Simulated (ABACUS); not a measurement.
HgF2: equation of state with PBEsol

The system is HgF2.

```
CELL_PARAMETERS angstrom
0.00000 2.77000 2.77000
2.77000 0.00000 2.77000
2.77000 2.77000 0.00000
ATOMIC_POSITIONS crystal
Hg 0.00000 0.00000 0.00000
F 0.75000 0.75000 0.75000
F 0.25000 0.25000 0.25000
```

```json
{"Program": "ABACUS 3.10.1", "Task": "equation of state", "Functional": "PBEsol", "Potentials or basis": "SG15 ONCV 1.2 PBE", "Cutoff": "1143 eV", "Density cutoff": "4572 eV", "Basis": "plane waves", "k mesh": "6 × 6 × 6", "Occupations": "fermi-dirac, width 0.05 eV", "Spin": "no spin polarisation", "Radial cutoff of the potentials (pseudo_rcut)": "7 bohr", "SCF threshold on the density": "1e-08", "Max SCF steps": "100", "Eigensolver": "dav", "Mixing": "broyden", "Mixing share": "0.7", "Symmetry key": "1", "Bands": "21"}
```

```json
{"Equilibrium volume": "14.18 Å³/atom", "Bulk modulus": "101 GPa", "Pressure derivative of the bulk modulus": "5.1 (rough: it moves with the points fitted)"}
```

Energy against volume, from the lowest point:
```
volume (Å³/atom)  energy (meV/atom)
          13.319              16.88
          13.886               0.30
          14.453               0.00
          15.019              12.47
```

All runs of the series together: 44 s on 4 threads of Intel(R) Xeon(R) Platinum 8259CL CPU @ 2.50GHz (Skylake/Cascade Lake), on a shared host.

Caveat: the potentials were made for another functional, which shifts forces and pressure. Spin-orbit coupling is left out, which matters for the levels of Hg.
